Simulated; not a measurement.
# TiSi (Amm2): notebook

The runs below take TiSi through single point, with r2SCAN0 form with a typed share of exact exchange, r2SCAN0.

Everything below comes from runs of the program. Logs are shortened: lines on timing, memory, paths and dates and some standing lists are left out, and cuts for length are marked.

### Step 1. Starting point

The structure is orthorhombic, space group Amm2 (No. 38). The conventional cell has a = 3.799 Å, b = 3.613 Å, c = 4.279 Å, α = 90.00°, β = 90.00°, γ = 90.00°. Ti (site symmetry mm2) has 8 Si at 2.62 to 2.90 Å and 4 Ti at 2.80 Å as nearest neighbours. Si (site symmetry mm2) is surrounded by 8 Ti at 2.62 to 2.90 Å and 4 Si at 2.80 Å.

The cell comes from a database or a generator and needn't be the stable form of this composition.

### Step 2. Single point, r2SCAN0 form with a typed share of exact exchange

Input file input.yaml:

```yaml
crystal:
  lattice:
    - [3.798949, 0.0, 0.0]
    - [0.0, 1.806697, 2.139481]
    - [0.0, -1.806697, 2.139481]
  atoms:
    - { symbol: Ti, position: [0.0, 0.044836, 0.044836] }
    - { symbol: Si, position: [0.5, 0.556664, 0.556664] }
hamiltonian:
  xc: r2scan
  pseudopotentials: { kind: paw }
kpoints:
  mp_grid: { grid: [4, 6, 6] }
scf:
  occupations: { method: fermi_dirac, width: 0.05 }
output:
  forces: true
  stress: true
  eigenvalues: true
```

Potentials or basis: built-in PAW.

On the command line:

```bash
$ dft run input.yaml --threads 2 --pin off --max-ram 5632MiB --backend cpu --events-out ev --progress --plain --runs-dir out
```

The program printed:

```text
Warning: RAYON_NUM_THREADS=2 ignored (pool sized by the plan → 2); use --threads N
Engine: dft, aarch64-unknown-linux-gnu
Pseudopotentials: kind: paw
Pseudopotential: Ti, paw, valence charge 12, recommended cutoff 500 eV (meta_gga), Ti.paw
Pseudopotential: Si, paw, valence charge 4, recommended cutoff 500 eV (meta_gga), Si.paw
Functional definition: r2SCAN
  parameter k0 = 0.174
  parameter k1 = 0.065
  parameter a1 = 4.9479
  exchange = r2scan_x(k0 = k0, k1 = k1, a1 = a1)
  correlation = r2scan_c
Crystal: 2 atoms, lattice volume = 29.369 Å³
Basis set: ecut = 500 eV, 741 PW (Γ), exchange–correlation on 120×96×96 points (64 copies of the dense FFT grid, shifted against one another)
Bands: 12, of which v1, the nominal top of the filled ones, is band 8 counted from 1 (7 counted from 0)
Symmetry: 4 space group operations
Space group: Amm2 (ITA 38), of the structure as read, at distance tolerance 3.1e-5 Å
k-points: 39 of 144 (time reversal used)
Non-local potential: Ti, projectors of the file, l = 0: 3, l = 1: 2, l = 2: 3, l = 3: 1
Non-local potential: Si, projectors of the file, l = 0: 2, l = 1: 2, l = 2: 2
PAW form: soft (Blöchl's): semilocal exchange-correlation on the pseudo side does not see the compensation charge
PAW frozen core: Ti, regenerated for the run's functional (the file was generated under x = pbe(κ = 0.804, μ = 0.2195149727645171), c = pbe(β = 0.06672455060314922))
PAW frozen core: Si, regenerated for the run's functional (the file was generated under x = pbe(κ = 0.804, μ = 0.2195149727645171), c = pbe(β = 0.06672455060314922))
PAW one-centre angular grid: Ti, 590 points (default); XC on 160 Gauss nodes
PAW one-centre angular grid: Si, 302 points (default); XC on 160 Gauss nodes
Initial density: superposition of atomic densities (neutral atoms: chi_scale 0, normalization atom), corrected by the library's trained network
Initial wavefunctions: pseudopotential atomic-orbital guess
Functional: x = r2scan, c = r2scan; τ floored in thin density (d = 2e-4 eV/Å³)
SCF iter   1: F=—  HF=-3144.458456 eV  |F-HF|=—  |Δ(HF+E_count)|=         —  Δρ=1.27e-2  dr2=3.98e-2  dr2_τ=2.19e-2  ethr=1.77e-3  ⟨swp⟩=5.0  Hψ=2725  notcnv=0
preconditioner: auto → none  [metal: Δε(μ)=0.021 eV  Ē_g=6.724 eV  σ=0.050 eV  W_gap=0.10  n_scr=6 (ndim 8)  ℏωp=19.4 eV  f_vac=0.000  D(μ)=1.11/eV (n_scr^D=6)  sad-step TF]
SCF iter   2: F=—  HF=-3144.499445 eV  |F-HF|=—  |Δ(HF+E_count)|=   4.10e-2  Δρ=4.77e-3  dr2=4.09e-3  dr2_τ=6.04e-4  ethr=2.49e-4  ⟨swp⟩=2.3  Hψ=1185  notcnv=0
SCF iter   3: F=—  HF=-3144.500156 eV  |F-HF|=—  |Δ(HF+E_count)|=   7.11e-4  Δρ=2.18e-3  dr2=1.06e-3  dr2_τ=4.64e-5  ethr=2.55e-5  ⟨swp⟩=2.4  Hψ=646  notcnv=0
SCF iter   4: F=—  HF=-3144.500489 eV  |F-HF|=—  |Δ(HF+E_count)|=   3.33e-4  Δρ=9.36e-4  dr2=3.45e-4  dr2_τ=2.00e-5  ethr=6.61e-6  ⟨swp⟩=2.7  Hψ=746  notcnv=0
SCF iter   5: F=—  HF=-3144.500456 eV  |F-HF|=—  |Δ(HF+E_count)|=   3.28e-5  Δρ=2.04e-4  dr2=6.57e-6  dr2_τ=3.87e-7  ethr=2.16e-6  ⟨swp⟩=2.0  Hψ=544  notcnv=0
SCF iter   6: F=—  HF=-3144.500464 eV  |F-HF|=—  |Δ(HF+E_count)|=   7.78e-6  Δρ=2.45e-5  dr2=7.72e-8  dr2_τ=3.32e-9  ethr=6.25e-10  ⟨swp⟩=3.4  Hψ=1910  notcnv=0
SCF iter   7: F=-3144.500464 eV  HF=-3144.500464 eV  |F-HF|=1.27e-9  |Δ(HF+E_count)|=   4.45e-8  Δρ=4.13e-6  dr2=2.13e-9  dr2_τ=1.17e-10  ethr=4.83e-10  ⟨swp⟩=2.4  Hψ=1619  notcnv=0
SCF 1 converged in 7 iterations: F = -3144.500464 eV  dr2 = 2.13e-9
SCF converged after 7 iterations
Free energy (F): -3144.500464 eV
Harris-Foulkes:  -3144.500464 eV  (|F-HF|=1.27e-9)
Internal energy: -3144.491857 eV  (E = F + TS)
E sigma→0 (E₀):  -3144.496161 eV
Entropy (-TS):   -0.008607 eV (-4.303 meV/atom)
Fermi energy:    13.301560 eV
--- Per-component energies (eV) ---
  E_band       = -143.528543
  E_kinetic    = 316.775425
  E_local      = -956.918995  (includes V_loc(G=0)·N_el)
  E_nonlocal   = 32.320829
  E_hartree    = 411.062498
  E_xc         = -146.307366
  E_vxc        = -185.617857  (∫ρ·V_xc dr)
  E_paw        = -1576.737747  (= ΣΔE_a)
  E_vpaw       = -183.546332  (= ΣTr[D̂ρ^β])
  E_aug_tail   = 0.000097  (compensation charges beyond the density's cutoff)
  E_vtau       = 11.332963  (kinetic-family band-sum trace: ∫τ·v_τ [+ j·A + Jᵃ·Aᵃ] dr)
  E_ewald      = -1224.356707
  E_core_change = -0.329890  (= ΣΔE_core)
  E_smearing   = -0.008607  (= −TS)
  E_closure    = -0.000000  (closes the sum)
  Σ components = -3144.500464   (vs F -3144.500464, Δ=0.00e0)
--- Forces (eV/Å), atoms counted from 1 ---
  atom   1  Ti    -0.00000000     0.00000000     0.04267595
  atom   2  Si     0.00000000    -0.00000000    -0.04263467
  max |Σ_I F_I| component: 4.13e-5 eV/Å
--- Stress (GPa, compression-positive) ---
       -1.830391      -0.000000      -0.000000
       -0.000000      -0.305378       0.000000
       -0.000000       0.000000      -3.508622
  P = ⅓ Tr σ = -1.8815 GPa (-18.815 kbar)
--- Band table (eV; the first three rows and the last of 39) ---
  k-point 0: bands = ["-45.7047", "-21.0709", "-20.6341", "-20.5429", "0.9254", "10.8403", "11.4945", "12.1293", "15.1296", "15.9885", "16.5081", "18.7577"]
  k-point 1: bands = ["-45.6871", "-21.0528", "-20.7430", "-20.5705", "1.5108", "11.1744", "11.2019", "11.9453", "15.5750", "15.9815", "16.1247", "16.4894"]
  k-point 2: bands = ["-45.6516", "-21.0179", "-21.0164", "-20.5612", "3.1873", "9.3129", "10.6256", "12.1492", "15.4035", "15.8412", "16.3178", "17.3631"]
  k-point 38: bands = ["-45.5678", "-21.1130", "-21.0050", "-20.9658", "8.1496", "9.3964", "9.8513", "10.0575", "15.6759", "15.7953", "16.1605", "17.5626"]
```

Wall time 2.4 s (2 threads of Arm Neoverse V2, shared host); peak memory 0.37 GiB.

Results:

```
Free energy            : -3144.5005 eV
Pressure               : -1.9 GPa
Largest force          : 0.043 eV/Å
Band gap on the k mesh : none (metal or under the smearing width)
```

Forces on the atoms (eV/Å):
```
Ti   0.000  0.000  0.043
Si   0.000  0.000 -0.043
```

Caveat: the k mesh is coarse (spacing up to 0.41 Å⁻¹), so the values aren't converged, least of all with exact exchange; the PAW data sets come from PBE, with cores solved anew for the run's functional, which leaves a small shift of forces and pressure.

### Step 3. Single point, r2SCAN0 form with a typed share of exact exchange

Changes to input.yaml since step 2:

```diff
@@ -9,3 +9,3 @@
 hamiltonian:
-  xc: r2scan
+  xc: { exchange: r2scan, correlation: r2scan, exx: { coeff: 0.1 } }
   pseudopotentials: { kind: paw }
```

Potentials or basis: built-in PAW.

On the command line:

```bash
$ dft run input.yaml --threads 2 --pin off --max-ram 5632MiB --backend cpu --events-out ev --progress --plain --runs-dir out
```

The program printed:

```text
Warning: output.stress: scf.convergence.dr2_threshold = 1e-7 eV (the SCF's general default) is looser than the 2e-10 eV advised for a printed stress (1e-10 eV for each atom of the cell: 2). What an SCF threshold leaves in a stress goes as its square root, and in the free energy as the threshold itself, and one threshold admits the most on a small cell: of the crystals measured, under no hybrid functional and no lock of the moments, on runs that ended without the residual-converged pass, on stresses that held no estimate of that error, the worst erred by over 100 MPa in a component at 1e-7 eV an atom and by under 5 at 1e-10. Set scf.convergence.dr2_threshold to 2e-10 eV or tighter. The threshold is an SCF's pass mark: one that does not reach it within its budget of iterations ends unconverged, or closes short of it on a stop that the run arms, and scf.convergence.dr2_threshold's page says what that costs each kind of run
Warning: output.stress: scf.exx.energy_threshold = 1e-6 eV is looser than the 2e-8 eV advised for a stress under a hybrid functional (1e-8 eV for each atom of the cell: 2). Every SCF of the exchange loop can meet its threshold on dr2 while the loop round them stops early: no threshold on dr2 bounds what that leaves in the stress. Set scf.exx.energy_threshold to 2e-8 eV or tighter. The threshold is the loop's pass mark: a loop that does not reach it within its budget of cycles ends unconverged, and scf.exx.energy_threshold's page has the law
Warning: RAYON_NUM_THREADS=2 ignored (pool sized by the plan → 2); use --threads N
[... 4 set-up lines as earlier in the session ...]
Functional definition: unnamed
  parameter a_1 = 0.1
  exchange = (1 - a_1)*r2scan_x + a_1*exact_x
[... 1 set-up line as earlier in the session ...]
Crystal: 2 atoms, lattice volume = 29.369 Å³
Basis set: ecut = 500 eV, 741 PW (Γ), exchange–correlation on 120×96×96 points (64 copies of the dense FFT grid, shifted against one another)
Bands: 12, of which v1, the nominal top of the filled ones, is band 8 counted from 1 (7 counted from 0)
[... 2 set-up lines as earlier in the session ...]
k-points: 39 of 144 (time reversal used)
[... 1 set-up line as earlier in the session ...]
[... 68 lines left out ...]
  E_nonlocal   = 31.295948
  E_hartree    = 409.009859
  E_xc         = -133.547174
  E_vxc        = -168.289957  (∫ρ·V_xc dr)
  E_exx        = -20.699620  (= α·E_x^exact, valence–valence)
  E_paw        = -1567.867005  (= ΣΔE_a)
  E_vpaw       = -169.633720  (= ΣTr[D̂ρ^β])
  E_aug_tail   = 0.000096  (compensation charges beyond the density's cutoff)
  E_vtau       = 9.758183  (kinetic-family band-sum trace: ∫τ·v_τ [+ j·A + Jᵃ·Aᵃ] dr)
  E_ewald      = -1224.356707
  E_core_change = -0.376885  (= ΣΔE_core)
  E_smearing   = -0.002252  (= −TS)
  E_closure    = -0.000000  (closes the sum)
  Σ components = -3143.834903   (vs F -3143.834903, Δ=4.55e-13)
--- Forces (eV/Å), atoms counted from 1 ---
  atom   1  Ti    -0.00000000     0.00000000     0.04165845
  atom   2  Si     0.00000000    -0.00000000    -0.04163954
  max |Σ_I F_I| component: 1.89e-5 eV/Å
--- Stress (GPa, compression-positive) ---
       -2.251919      -0.000000      -0.000000
       -0.000000      -1.434672       0.000000
       -0.000000       0.000000      -4.245206
  P = ⅓ Tr σ = -2.6439 GPa (-26.439 kbar)
--- Band table (eV; the first three rows and the last of 39) ---
  k-point 0: bands = ["-47.4723", "-22.3416", "-21.8735", "-21.7793", "0.2283", "10.4921", "11.1989", "11.7348", "15.5166", "16.5142", "17.0793", "19.1232"]
  k-point 1: bands = ["-47.4539", "-22.3212", "-21.9886", "-21.8083", "0.8340", "10.8799", "10.8800", "11.5656", "15.9883", "16.4708", "16.6110", "16.8034"]
  k-point 2: bands = ["-47.4173", "-22.2805", "-22.2772", "-21.7990", "2.5716", "8.9220", "10.3215", "11.8229", "15.8780", "16.3473", "16.6218", "17.7476"]
  k-point 38: bands = ["-47.3308", "-22.3763", "-22.2574", "-22.2302", "7.7894", "9.0789", "9.5360", "9.7658", "15.9997", "16.1017", "16.3728", "17.9504"]
```

Wall time 27 s (2 threads of Arm Neoverse V2, shared host); peak memory 1.1 GiB.

What came out:

- Free energy: -3143.8349 eV
- Pressure: -2.6 GPa
- Largest force: 0.042 eV/Å
- Band gap on the k mesh: none (metal or under the smearing width)

Forces in eV/Å, atoms in the order of the input:
```
Ti   0.000  0.000  0.042
Si   0.000  0.000 -0.042
```

Caveat: the k mesh is coarse (spacing up to 0.41 Å⁻¹), so the values aren't converged, least of all with exact exchange; the PAW data sets come from PBE, with cores solved anew for the run's functional, which leaves a small shift of forces and pressure; the thresholds are loose for stress.

### Step 4. Single point, r2SCAN0 form with a typed share of exact exchange

Changes to input.yaml since step 3:

```diff
@@ -9,3 +9,3 @@
 hamiltonian:
-  xc: { exchange: r2scan, correlation: r2scan, exx: { coeff: 0.1 } }
+  xc: { exchange: r2scan, correlation: r2scan, exx: { coeff: 0.15 } }
   pseudopotentials: { kind: paw }
```

On the command line:

```bash
$ dft run input.yaml --threads 2 --pin off --max-ram 5632MiB --backend cpu --events-out ev --progress --plain --runs-dir out
```

Run time: 29 s. Hardware: 2 threads of Arm Neoverse V2, shared host; peak memory 1.1 GiB.

It converged, with:

| Quantity | Value |
| --- | --- |
| Free energy | -3143.5143 eV |
| Pressure | -3.1 GPa |
| Largest force | 0.040 eV/Å |
| Band gap on the k mesh | none (metal or under the smearing width) |

Forces on the atoms (eV/Å):
```
Ti   0.000  0.000  0.040
Si   0.000  0.000 -0.040
```

Stress tensor (GPa, compression positive):
```
-2.27  0.00  0.00
 0.00 -1.99  0.00
 0.00  0.00 -4.95
```

Levels at points of the mesh, in eV from the Fermi level:
| k point | band 5 | band 6 | band 7 | band 8 | band 9 | band 10 | band 11 | band 12 |
| --- | --- | --- | --- | --- | --- | --- | --- | --- |
| (0.00, 0.00, 0.00) | -13.42 | -2.99 | -2.26 | -1.77 | 2.42 | 3.48 | 4.07 | 6.00 |
| (0.00, 0.00, -0.50) | -8.83 | -7.46 | -3.39 | -1.36 | 2.83 | 3.37 | 5.11 | 5.46 |
| (0.00, -0.50, -0.50) | -6.71 | -4.65 | -1.85 | -1.41 | -0.68 | -0.15 | 3.63 | 3.99 |
| (-0.50, 0.00, 0.00) | -11.90 | -7.70 | -1.43 | 1.03 | 1.12 | 2.70 | 4.21 | 7.80 |
| (-0.50, 0.00, -0.50) | -9.06 | -5.77 | -3.45 | -2.39 | 2.13 | 2.77 | 3.03 | 4.38 |
| (-0.50, -0.50, -0.50) | -5.69 | -4.38 | -3.92 | -3.69 | 2.82 | 3.00 | 3.18 | 4.84 |

Caveat: the k mesh is coarse (spacing up to 0.41 Å⁻¹), so the values aren't converged, least of all with exact exchange; the PAW data sets come from PBE, with cores solved anew for the run's functional, which leaves a small shift of forces and pressure; the thresholds are loose for stress.

### Step 5. Single point, r2SCAN0

Changes to input.yaml since step 4:

```diff
@@ -9,3 +9,3 @@
 hamiltonian:
-  xc: { exchange: r2scan, correlation: r2scan, exx: { coeff: 0.15 } }
+  xc: { exchange: r2scan, correlation: r2scan, exx: { coeff: 0.25 } }
   pseudopotentials: { kind: paw }
@@ -19 +19,5 @@
   eigenvalues: true
+  write_density: true
+  write_potential: true
+  elf: true
+  volumetric_format: npy
```

On the command line:

```bash
$ dft run input.yaml --threads 2 --pin off --max-ram 5632MiB --backend cpu --events-out ev --progress --plain --runs-dir out
```

Run time: 35 s. Hardware: 2 threads of Arm Neoverse V2, shared host; peak memory 1.1 GiB.

Results (log left out):

| Quantity | Value |
| --- | --- |
| Free energy | -3142.8950 eV |
| Pressure | -3.7 GPa |
| Largest force | 0.036 eV/Å |
| Band gap on the k mesh | none (metal or under the smearing width) |

Forces in eV/Å, atoms in the order of the input:
```
Ti   0.000  0.000  0.036
Si   0.000  0.000 -0.036
```

Stress tensor (GPa, compression positive):
```
-2.65  0.00  0.00
 0.00 -3.33  0.00
 0.00  0.00 -5.25
```

Levels at points of the mesh, in eV from the Fermi level:
```tsv
k point	band 6	band 7	band 8	band 9	band 10	band 11
(0.00, 0.00, 0.00)	-3.46	-2.69	-2.32	2.70	3.89	4.53
(0.00, 0.00, -0.50)	-8.09	-3.82	-1.81	3.21	3.78	5.44
(0.00, -0.50, -0.50)	-5.11	-2.17	-1.64	-0.75	0.26	3.74
(-0.50, 0.00, 0.00)	-8.38	-1.97	1.13	1.24	3.03	4.68
(-0.50, 0.00, -0.50)	-6.30	-3.95	-2.91	2.36	3.12	3.44
(-0.50, -0.50, -0.50)	-4.82	-4.34	-4.10	2.91	3.28	3.30
```

Caveat: the k mesh is coarse (spacing up to 0.41 Å⁻¹), so the values aren't converged, least of all with exact exchange; the PAW data sets come from PBE, with cores solved anew for the run's functional, which leaves a small shift of forces and pressure; the thresholds are loose for stress.

### Step 6. Single point, r2SCAN0 form with a typed share of exact exchange

Changes to input.yaml since step 5:

```diff
@@ -9,3 +9,3 @@
 hamiltonian:
-  xc: { exchange: r2scan, correlation: r2scan, exx: { coeff: 0.25 } }
+  xc: { exchange: r2scan, correlation: r2scan, exx: { coeff: 0.35 } }
   pseudopotentials: { kind: paw }
```

Potentials or basis: built-in PAW.

On the command line:

```bash
$ dft run input.yaml --threads 2 --pin off --max-ram 5632MiB --backend cpu --events-out ev --progress --plain --runs-dir out
```

Wall time 42 s (2 threads of Arm Neoverse V2, shared host); peak memory 1.1 GiB.

The run converged. Its results:

| Property | Result |
| --- | --- |
| Free energy | -3142.3013 eV |
| Pressure | -4.4 GPa |
| Largest force | 0.033 eV/Å |

Forces in eV/Å, atoms in the order of the input:
```
Ti   0.000  0.000  0.033
Si   0.000  0.000 -0.033
```

Stress tensor (GPa, compression positive):
```
-2.88  0.00  0.00
 0.00 -4.24  0.00
 0.00  0.00 -6.14
```

Levels at points of the mesh, in eV from the Fermi level:
```csv
k point,band 6,band 7,band 8,band 9,band 10,band 11
"(0.00, 0.00, 0.00)",-3.89,-3.10,-2.84,3.04,4.35,5.04
"(0.00, 0.00, -0.50)",-8.68,-4.21,-2.22,3.64,4.23,5.80
"(0.00, -0.50, -0.50)",-5.54,-2.47,-1.82,-0.77,0.42,3.87
"(-0.50, 0.00, 0.00)",-9.03,-2.48,1.28,1.43,3.40,5.21
"(-0.50, 0.00, -0.50)",-6.80,-4.43,-3.40,2.65,3.52,3.90
"(-0.50, -0.50, -0.50)",-5.21,-4.73,-4.50,3.04,3.41,3.65
```

Caveat: the k mesh is coarse (spacing up to 0.41 Å⁻¹), so the values aren't converged, least of all with exact exchange; the PAW data sets come from PBE, with cores solved anew for the run's functional, which leaves a small shift of forces and pressure; the thresholds are loose for stress.

(Part 1 of 2 ends here.)
